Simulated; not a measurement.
All numbers below come from DFT PBE, scalar-relativistic, plane waves, PAW. All cells share a 420 eV cutoff and Γ-centred k meshes spaced at most about 0.3 Å⁻¹ (about 0.25 or finer for metals, 2π included). Spin is collinear.

Temperature and zero-point effects are left out.

Compare these two cells of YbPO₄, each relaxed at this level.

A. (parallel moments up to 0.7 μB)

```
CELL_PARAMETERS angstrom
-2.45609 2.45609 3.02409
2.45609 -2.45609 3.02409
2.45609 2.45609 -3.02409
ATOMIC_POSITIONS crystal
Yb 0.00000 0.00000 0.00000
P 0.50000 0.50000 0.00000
O 0.53100 0.16879 0.00000
O 0.83121 0.83121 0.36221
O 0.16879 0.53100 0.00000
O 0.46900 0.46900 0.63779
```

B. (parallel moments up to 0.8 μB)

```
CELL_PARAMETERS angstrom
2.70716 -4.14122 0.00000
2.70716 4.14122 0.00000
0.00000 0.00000 7.32401
ATOMIC_POSITIONS crystal
Yb 0.00000 0.00000 0.00000
Yb 0.00000 0.00000 0.50000
P 0.64166 0.35834 0.25000
P 0.35834 0.64166 0.75000
O 0.29448 0.22983 0.25000
O 0.22983 0.29448 0.75000
O 0.74209 0.25791 0.07405
O 0.74209 0.25791 0.42595
O 0.25791 0.74209 0.57405
O 0.25791 0.74209 0.92595
O 0.77017 0.70552 0.25000
O 0.70552 0.77017 0.75000
```

Question: Which would you expect to be lower, and how large is the difference?

Answer: B is lower, by 31 meV/atom. A has space group I-42m (No. 121), 12.2 Å³/atom and no gap on its mesh; B has space group Cmcm (No. 63), 13.7 Å³/atom and no gap. Counting O atoms around P and Yb (those within 1.25 times the shortest such distance or 1.15 times the sum of covalent radii), A has Yb 8, P 4 and B has Yb 6, P 4. The lower one is the more open, so pressure narrows the difference. Both come from invented guesses. The lowest form computed isn't among them: it has the zircon type, space group I4_1/amd (No. 141), 12.1 Å³/atom, is reached from a cell as deposited in COD and lies 50 meV/atom below the best shown.

In such compounds of Yb a zero gap at this level may well be an artefact, since no Hubbard U is applied. Another magnetic order may lie lower. Cells relaxed within their symmetry can be saddle points. Some candidate types were left out of the draw beforehand, so a known form may be missing.
